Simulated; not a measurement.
# Calculated Na-23 NMR of the central transition for Na₂CrO₄

Cell: a Materials Project structure (computed, not necessarily an observed phase), atoms as given.

Space group Cmcm (No. 63); a = 5.8223, b = 9.1233, c = 7.0740 Å.

| site | Wyckoff | site symmetry | x | y | z |
| --- | --- | --- | --- | --- | --- |
| Na1 | 4c | m2m | 0.5000 | 0.3139 | 0.2500 |
| Na3 | 4b | 2/m.. | 0.5000 | 0.0000 | 0.0000 |
| Cr | 4c | m2m | 0.5000 | 0.6458 | 0.2500 |
| O7 | 8f | m.. | 0.5000 | 0.2498 | 0.5618 |
| O11 | 8g | ..m | 0.2311 | 0.0397 | 0.2500 |

One atom of each set is listed; the run and its k-mesh use a cell of 14 atoms with edges of 5.41, 5.41, 7.07 Å.

The numbers come from a DFT calculation (PBE, plane waves and PAW, scalar-relativistic, 420 eV cutoff, Γ-centred 4×4×3 k-points, Fermi–Dirac smearing 0.02 eV).

Na-23 has I = 3/2 and Q = 104.0 mb (Pyykkö 2018); at 35.2 T its Larmor frequency is ν₀ = 396.7 MHz. Only the quadrupole interaction is simulated: positions count from each site's isotropic chemical shift, and J coupling is left out, as are shift anisotropy and dipolar coupling, which fast spinning averages.

(1) What does the Na-23 spectrum (fast magic-angle spinning) show for each site?

## Answers

(1) 

```
site                                  first shell  C_Q (MHz)     η  P_Q (MHz)  δ_QIS (ppm)  breadth (kHz)
 Na1  4 O at 2.28–2.46 Å; also 6 O at 2.95–3.25 Å      -3.57  0.44       3.68        -2.15           1.98
 Na3                           6 O at 2.32–2.39 Å      0.907  0.77      0.993       -0.157          0.142
```

δ_QIS = −(ν_Q²/30ν₀²)[I(I+1) − 3/4](1 + η²/3) × 10⁶ ppm with ν_Q = 3|C_Q|/[2I(2I−1)]; it falls as 1/B₀² in ppm, and the breadth as 1/B₀ in kHz.

Time and hardware: the run behind this (14 atoms in its input) took 16 s (wall time) on one thread of Arm Neoverse V1. The command was `dft run input.yaml --threads 1 --pin off --max-ram 2560MiB --backend cpu --events-out ev --progress --plain --runs-dir out`. The host was shared, and the program was a development build.
